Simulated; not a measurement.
**Scaling over cards: G0W0 on PBE, HfBrN (R-3m)**

The runs below are of the program on a node with four NVIDIA GB300 Max-Q cards and 144 Grace (Neoverse V2) cores, one at a time and with no other job on the machine; times are wall-clock times from launch to exit. Times and memory are rounded to two significant figures, and ratios are formed from the unrounded values. A row is a single run, so small differences between rows aren't established. System services beside the runs took up to 4 cores (rounded up). Runs with a thread on every core shared the cores with them. Precision is the program's default, which can work at lower precision in parts of a run. Card memory is the largest of readings taken every 0.4 s, so short peaks can be missed, and it isn't given for runs under about 3 s. It shows what a run took, which needn't be the least that it can run in: the program holds more work at once where threads and free memory allow.

Commands are shown without the flags for output files and display.

* atoms: 6
* valence electrons: 76
* cell volume: 113.3 Å³
* cutoff (chosen by the program): 420 eV
* k mesh: 3×3×3
* k points solved: 6
* symmetry operations used (translations within a supercell counted): 12
* plane waves at Γ: 2181
* dense FFT grid: 72×72×72
* bands at the start: 46
* spin: none
* first density: atoms corrected by the program's trained network

Input used:

```yaml
crystal:
  lattice:
    - [1.802255, 1.040532, 10.065825]
    - [-1.802255, 1.040532, 10.065825]
    - [0.000000, -2.081065, 10.065825]
  atoms:
    - { symbol: Hf, position: [0.209231, 0.209231, 0.209231] }
    - { symbol: Hf, position: [0.790769, 0.790769, 0.790769] }
    - { symbol: Br, position: [0.392001, 0.392001, 0.392001] }
    - { symbol: Br, position: [0.607999, 0.607999, 0.607999] }
    - { symbol: "N", position: [0.138232, 0.138232, 0.138232] }
    - { symbol: "N", position: [0.861768, 0.861768, 0.861768] }
kpoints:
  mp_grid: { grid: [3, 3, 3] }
hamiltonian:
  xc: pbe
scf:
  occupations: { method: fixed }
gw: { n_empty_bands: 520, ecut_chi: 160, qp_bands: [v2, c2], qp_kpoints: band_edges, screening: { model: contour_deformation } }
```

Commands:

```bash
dft run input.yaml --backend cuda --devices 1
dft run input.yaml --backend cuda --devices 2
dft run input.yaml --backend cuda --devices 4
```

```csv
cards,wall time,speed-up,efficiency,SCF clock,outside it,speed-up on the SCF clock,CPU time,SCF iterations,fullest card (GiB),threads,the cards share
1,11 s,1.0,100 %,8.9 s,1.7 s,1.0,3.7 min,8,9.3,144,
2,8.7 s,1.2,60 %,6.3 s,2.4 s,1.4,3.5 min,8,5.6,2×72,k points
```

The SCF clock is the program's own. It runs from the start of the first SCF loop to the final result and holds forces, stress, later SCFs and response steps. Outside it lie start-up, exit and the set-up ahead of the first loop, which depends on the cell and the method.

SCF iterations are those that the program logged, summed over all steps and exchange cycles of a run; an SCF made in search of a lower state can go uncounted; response, GW and RPA loops aren't counted. The k points are those of the first SCF; band paths, strained cells and response steps solve further ones. The cost of G0W0 and RPA follows the typed screening cutoff, the k mesh and, for G0W0, the empty bands and states asked. These weren't tested for convergence, so a converged result can cost much more.

Threads written as a×b are a pools of b host workers, as the log lists them; the log's own count of threads can differ.

Speed-up and efficiency count from the run on 1 card. What limits the scaling wasn't traced. The host workers change with the cards, so the speed-up needn't be that of the cards alone.

The time outside the SCF clock grows with the cards, from 1.7 s on 1 card to 2.4 s on 2 cards, while the SCF clock goes from 8.9 s to 6.3 s.

Problem. What is the wall time on 4 cards?

Solution. It took 9.2 s, a speed-up of 1.1 and an efficiency of 29 %, with 3.5 min of CPU time. Of the wall time 4.6 s is on the SCF clock and 4.6 s outside. The cards share k points, with 4 pools of 36 host workers by the log's list (its own count of threads can differ). The time outside the SCF clock takes 50 % of this run and doesn't shrink with the cards; on the SCF clock alone the speed-up is 1.9. A larger job can scale differently.
